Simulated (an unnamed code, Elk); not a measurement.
**Density of states of Tl**

```
Tl
1.0
     3.45600    0.00000    0.00000
    -1.72800    2.99298    0.00000
     0.00000    0.00000    5.52500
Tl
2
Direct
  0.33333 0.66667 0.25000
  0.66667 0.33333 0.75000
```

Structure: COD 9008519, as refined from experiment and not relaxed.

No spin–orbit coupling, which matters for the heavy atoms here.

Method: DFT, PBE, all-electron APW+lo, Dirac cores, scalar-relativistic bands (Elk 11.2.3 with local patches).

Settings: a Γ-centred 11×11×6 k mesh, Fermi–Dirac smearing of 0.0544 eV, R·Kmax = 8 on the mean sphere radius, lmax = 10, no spin polarisation; the unnamed code's LAPW agrees with Elk's plain run of this crystal in finding no gap (where the two part, Elk's levels and gaps are left out).

(1) Which of the resolved shells contributes most within 0.3 eV of the Fermi level?

(2) Tabulate the density of states.

## Answers

(1) Tl p, with 38 % of all states there; Tl s follows with 12 %.

(2) States per eV and cell, averaged over 0.4 eV, from -9.8 to 5.9 eV, with energies (bin centres) from the Fermi level; empty bins are left out. The partial columns, the largest 3 alone, are parts inside the muffin-tin spheres by angular momentum, or the part between the spheres (interstitial), summed over atoms of an element.
```
E (eV)  total  interstitial  Tl p  Tl s
  -9.7   0.15          0.06  0.00  0.09
  -9.3   0.25          0.10  0.01  0.14
  -8.9   0.32          0.12  0.01  0.18
  -8.5   0.37          0.14  0.02  0.20
  -8.1   0.42          0.16  0.02  0.23
  -7.7   0.47          0.17  0.03  0.25
  -7.4   0.52          0.19  0.03  0.28
  -7.0   0.57          0.20  0.04  0.31
  -6.6   0.64          0.22  0.05  0.35
  -6.2   0.75          0.24  0.05  0.42
  -5.8   0.88          0.27  0.06  0.51
  -5.4   0.91          0.27  0.05  0.55
  -5.0   0.89          0.25  0.05  0.56
  -4.7   0.95          0.25  0.04  0.63
  -4.3   1.37          0.33  0.05  0.93
  -3.9   0.80          0.18  0.03  0.57
  -3.5   0.07          0.01  0.00  0.05
  -2.7   0.01          0.00  0.00  0.00
  -2.3   0.09          0.05  0.04  0.00
  -2.0   0.31          0.16  0.13  0.02
  -1.6   0.63          0.32  0.25  0.04
  -1.2   1.09          0.54  0.42  0.09
  -0.8   1.35          0.66  0.52  0.12
  -0.4   1.09          0.52  0.42  0.11
   0.0   0.79          0.36  0.30  0.09
   0.4   0.89          0.41  0.35  0.10
   0.7   1.10          0.50  0.43  0.11
   1.1   0.89          0.41  0.35  0.09
   1.5   1.05          0.48  0.43  0.08
   1.9   1.06          0.48  0.43  0.08
   2.3   0.92          0.42  0.38  0.07
   2.7   1.02          0.46  0.42  0.07
   3.1   1.10          0.49  0.46  0.07
   3.4   1.11          0.49  0.47  0.07
   3.8   1.17          0.51  0.51  0.06
   4.2   1.23          0.54  0.54  0.05
   4.6   1.33          0.59  0.58  0.05
   5.0   1.34          0.59  0.59  0.05
   5.4   1.19          0.52  0.52  0.04
   5.8   1.17          0.50  0.52  0.04
```

Wall-clock with 2 atoms in the input: unnamed code, 51 s, on one thread (processor not recorded). Time covers all that its run computed. The unnamed code was a development build.
